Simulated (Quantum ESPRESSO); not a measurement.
A calculation with Quantum ESPRESSO 7.5 of LiPt (ASE script, Cartesian positions):

run.py

```python
import numpy as np
from ase.calculators.espresso import Espresso, EspressoProfile
from ase.io import read

atoms = read('LiPt.xyz')

input_data = {
    'control': {'calculation': 'scf', 'prefix': 'pwscf', 'outdir': './tmp', 'tprnfor': True, 'tstress': True, 'disk_io': 'nowf'},
    'system': {'ecutwfc': 55.0, 'ecutrho': 440.0, 'nbnd': 16, 'occupations': 'smearing', 'smearing': 'fd', 'degauss': 0.00367493},
    'electrons': {'conv_thr': 4e-10, 'electron_maxstep': 120, 'mixing_beta': 0.5},
}
pseudopotentials = {'Pt': 'pt_pbe_v1.4.uspp.F.UPF', 'Li': 'li_pbe_v1.4.uspp.F.UPF'}
profile = EspressoProfile(command='pw.x', pseudo_dir='pseudo')
dft = Espresso(profile=profile, input_data=input_data, pseudopotentials=pseudopotentials, kpts=(11, 11, 6), koffset=(0, 0, 0))
atoms.calc = dft

print(f'energy {atoms.get_potential_energy():.8f} eV')
print('forces (eV/A)')
print(np.round(atoms.get_forces(), 6))
print('stress (eV/A^3, Voigt)')
print(np.round(atoms.get_stress(), 8))
print(f'Fermi level {dft.get_fermi_level():.4f} eV')
```

File LiPt.xyz:

```xyz
2
Lattice="2.7280000000 0.0000000000 0.0000000000 -1.3640000000 2.3625173015 0.0000000000 0.0000000000 0.0000000000 4.2260000000" Properties=species:S:1:pos:R:3 pbc="T T T"
Pt     1.3640000001      0.7875057671      0.0000000000
Li     0.0000000000      0.0000000000      2.1130000000
```

Potentials or basis: SSSP 1.3 efficiency PBE.

Run with:

```sh
$ OMP_NUM_THREADS=1 python run.py
```

Task: Write the same calculation in another form: native input, structure typed inline.

Result: As run:

The input pw.in:

```
&CONTROL
  calculation = 'scf'
  prefix = 'pwscf'
  outdir = './tmp'
  pseudo_dir = './pseudo'
  tprnfor = .true.
  tstress = .true.
  disk_io = 'low'
/
&SYSTEM
  ibrav = 0
  celldm(1) = 8
  nat = 2
  ntyp = 2
  ecutwfc = 55
  ecutrho = 440
  nbnd = 16
  occupations = 'smearing'
  smearing = 'fd'
  degauss = 0.00367493
/
&ELECTRONS
  conv_thr = 4d-10
  electron_maxstep = 120
  mixing_beta = 0.5
/
ATOMIC_SPECIES
Pt   195.0840 pt_pbe_v1.4.uspp.F.UPF
Li     6.9400 li_pbe_v1.4.uspp.F.UPF
CELL_PARAMETERS alat
  0.6443966084974   0.0000000000000   0.0000000000000
 -0.3221983042487   0.5580638330656   0.0000000000000
  0.0000000000000   0.0000000000000   0.9982478253336
ATOMIC_POSITIONS crystal
Pt     0.6666666667    0.3333333333    0.0000000000
Li     0.0000000000    0.0000000000    0.5000000000
K_POINTS automatic
11 11 6 0 0 0
```

Contents of pp_density.in:

```
&INPUTPP
  prefix = 'pwscf'
  outdir = './tmp'
  filplot = 'density.dat'
  plot_num = 0
/
&PLOT
  nfile = 1
  filepp(1) = 'density.dat'
  iflag = 3
  output_format = 6
  fileout = 'density.cube'
/
```

Contents of pp_potential.in:

```
&INPUTPP
  prefix = 'pwscf'
  outdir = './tmp'
  filplot = 'potential.dat'
  plot_num = 11
/
&PLOT
  nfile = 1
  filepp(1) = 'potential.dat'
  iflag = 3
  output_format = 6
  fileout = 'potential.cube'
/
```

Potentials or basis: SSSP 1.3 efficiency PBE.

Run with:

```sh
$ OMP_NUM_THREADS=1 pw.x -in pw.in > pw.out
$ OMP_NUM_THREADS=1 pp.x -in pp_density.in > pp_density.out
$ OMP_NUM_THREADS=1 pp.x -in pp_potential.in > pp_potential.out
```

Both were run:

|  | ASE script, Cartesian positions | native input, structure typed inline |
| --- | --- | --- |
| Pressure | 3.8 GPa | 3.8 GPa |
| Band gap on the k mesh | none (metal or under the smearing width) | none (metal or under the smearing width) |

Keys that steer only the numerical path or the files written may differ.

Cost: of two timed runs behind this (PBE single point; inputs of 2 atoms), the shorter took 26 s of wall time and the longer 27 s, on one thread of Intel Xeon Platinum 8375C (Ice Lake). The hosts were shared with other jobs, which can slow a run.
